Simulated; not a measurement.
The system is YbSe.

```
CELL_PARAMETERS angstrom
0.00000 2.93350 2.93350
2.93350 0.00000 2.93350
2.93350 2.93350 0.00000
ATOMIC_POSITIONS crystal
Yb 0.00000 0.00000 0.00000
Se 0.50000 0.50000 0.50000
```

Base run:

* Program: an electronic-structure code
* Functional: r2SCAN
* Potentials or basis: built-in PAW
* Cutoff: 500 eV (not typed: the program's choice for these potentials)
* k mesh: 8 × 8 × 8
* Occupations: fermi-dirac, width 0.05 eV
* Spin: collinear spin, ferromagnetic start
* Starting moments: [1.0, 0.0] μB
* Hubbard terms: Yb f U = 4 eV

Its results: band gap on the k mesh 0.61 eV, indirect (least direct gap 0.88 eV); pressure 1.0 GPa; net moment 0.00 μB per cell.

Problem. The run is repeated on the same cell with these changes: hubbard terms from Yb f U = 4 eV to Yb f U = 8 eV. What comes out?

Solution. Band gap on the k mesh 1.59 eV, indirect (least direct gap 2.25 eV); pressure 2.0 GPa; net moment 0.00 μB per cell.

Caveats: the magnetic or orbital state may not be the lowest; spin-orbit coupling is left out, which moves the levels of the heavy elements; the PAW data sets come from PBE, with cores solved anew for the run's functional, which leaves a small shift of forces and pressure; the density of states is complete only up to the lowest level of the last band computed; the starting moments weren't kept.

A k mesh can miss the band edges.

Time and hardware: of two timed runs behind this (inputs of 2 atoms), the shorter took 11 s of wall time and the longer 12 s, on 2 threads of Intel Xeon 6975P-C (Granite Rapids). Launch command: `dft run input.yaml --threads 2 --pin off --max-ram 5632MiB --backend cpu --events-out ev --progress --plain --runs-dir out`. The hosts were shared, and the program was a development build.
